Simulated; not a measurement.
## Na2S with Cl replacing S — gradients around a point defect

Defect: Cl replacing S, cell charge +1, 24 atoms; a supercell of Na2S (antifluorite type, Fm-3m) built from a Materials Project structure (computed, not necessarily an observed phase), with the ions relaxed around the defect (PBE).

Space group Fm-3m (No. 225); a = 12.9966 Å.

| site | Wyckoff | site symmetry | x | y | z |
| --- | --- | --- | --- | --- | --- |
| Na1 | 32f | .3m | 0.1316 | 0.1316 | 0.1316 |
| Na4 | 32f | .3m | 0.6228 | 0.3772 | 0.3772 |
| Cl | 4a | m-3m | 0.0000 | 0.0000 | 0.0000 |
| S18 | 24d | m.mm | 0.2500 | 0.2500 | 0.0000 |
| S24 | 4b | m-3m | 0.5000 | 0.5000 | 0.5000 |

One atom of each set is listed; the run and its k-mesh use a cell of 24 atoms with edges of 9.19, 9.19, 9.19 Å.

Computed with an electronic-structure code: DFT, PBE, plane waves and PAW, scalar-relativistic, 420 eV cutoff, Γ-centred 3×3×3 k-points, Fermi–Dirac smearing 0.01 eV, cell charge +1.

C_Q = eQV_zz/h, which is 24.18 MHz for Q = 1 b and V_zz = 10²¹ V/m²; η = (V_xx − V_yy)/V_zz.

Moments used: Q(35Cl) = -81.12 mb; Q(23Na) = 104.0 mb; Q(33S) = -69.40 mb.

**Question.** What gradients do the nuclei at and around the defect feel?

**Answer.** The run is not spin-polarised.

```
site  atoms alike  distance (Å)  to the next image (Å)  V_zz (10²¹ V/m²)     η  C_Q (MHz)
  Cl            1          0.00                   9.19              0.00     –          0
 Na1            8          2.96                   6.98              1.18  0.00       2.96
 S18            6          4.59                   4.59              0.72  0.28      -1.21
 Na4            8          5.40                   5.40             -0.20  0.00     -0.497
 S24            1          6.50                   6.50              0.00     –          0
```

In the pure host every site is cubic and has no gradient, so all of these come from the defect and its images.

The impurity has 8 Na at 2.96 Å.

The defect repeats with the cell of 24 atoms, so it feels its images. S18, Na4 and S24 lie about as near to a second image as to the first, so V_zz and η there (zeros too) aren't those beside a lone defect. The relaxation keeps the site symmetry m-3m of the start, so the impurity can't leave its site; a start off the site could end lower. A uniform background compensates the cell's charge.

Timing: the run behind this (24 atoms in its input) took 49 s on one thread of Intel Xeon Platinum 8259CL (Skylake/Cascade Lake), with a peak memory of 1 GiB. Command: `dft run input.yaml --threads 1 --pin off --max-ram 3072MiB --backend cpu --events-out ev --progress --plain --runs-dir out`. The machine was shared, so the time is rough. The program was a development build.
